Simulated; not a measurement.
# YAu: a sweep of the PAW cutoff

One table from this session's results is given with a row withheld; the runs are named, their logs left out.

Program: an electronic-structure code. Level of theory: DFT, PBE, PAW with the program's default frozen-core files, scalar-relativistic. These are calculated values, not measurements.

**The starting structure**

Symmetry: Pm-3m, No. 221, cubic system. The conventional cell has a = 3.587 Å, b = 3.587 Å, c = 3.587 Å, α = 90.00°, β = 90.00°, γ = 90.00°. Y (site symmetry m-3m) is surrounded by 8 Au at 3.11 Å. Around Au (site symmetry m-3m) lie 8 Y at 3.11 Å.

As a file:

```xyz
2
Lattice="3.5866 0.0000 0.0000 0.0000 3.5866 0.0000 0.0000 0.0000 3.5866" Properties=species:S:1:pos:R:3 pbc="T T T"
Y     1.7933    1.7933    1.7933
Au    0.0000    0.0000    0.0000
```

Structure from a Materials Project entry, not relaxed further.

Atoms are numbered in the order of the input: Y1, Au2.

The first run:

The input, input.yaml:

```yaml
crystal:
  lattice:
    - [3.5866487, 0.0, 0.0]
    - [0.0, 3.5866487, 0.0]
    - [0.0, 0.0, 3.5866487]
  atoms:
    - { symbol: "Y", position: [0.5, 0.5, 0.5] }
    - { symbol: Au, position: [0.0, 0.0, 0.0] }
kpoints:
  mp_grid: { grid: [10, 10, 10] }
scf:
  occupations: { method: fermi_dirac, width: 0.03 }
hamiltonian:
  xc: pbe
  pseudopotentials: { kind: paw }
output:
  forces: true
  stress: true
  eigenvalues: true
  efg: { contact_densities: true }
basis:
  ecutwfc: 150
```

On the command line:

```sh
dft run input.yaml --threads 1 --pin off --max-ram 2048MiB --backend cpu --events-out ev --progress --plain --runs-dir out
```

Among the steps run: With PAW files, cutoff 150 eV; With PAW files, cutoff 200 eV; With PAW files, cutoff 250 eV; With PAW files, cutoff 300 eV; With PAW files, cutoff 600 eV.

One table of the session follows, with a row left open; its other results are not shown here.

It belongs to the step «The sweep in one table». 

| cutoff (eV) | pressure (GPa) |
| --- | --- |
| 150 | 5.25 |
| 200 | 1.83 |
| 250 | ? |
| 300 | 1.60 |
| 600 | 1.55 |

**Question.** Estimate the row for cutoff (eV) = 250.

Worked estimate for «pressure (GPa)». A straight line through the neighbours (200, 1.83) and (300, 1.60) gives 1.83 + (1.60 − 1.83) × (250 − 200) / (300 − 200) = 1.72; a parabola fitted to 4 rows on both sides gives 1.92.

As computed: pressure (GPa): 1.52. In «pressure (GPa)» the line misses by +0.20 and the parabola by +0.40. Between these rows the values bend or scatter more than so simple an estimate can follow.

Energies are those extrapolated to zero smearing.

To keep in mind: Warnings in the runs' records: gradients without spin orbit, cutoff below recommended.

Cost: 5 timed runs behind this (inputs of 2 atoms) took 2 to 2.6 s of wall time each (median 2.2 s), on one thread (processor not recorded). The program was a development build.
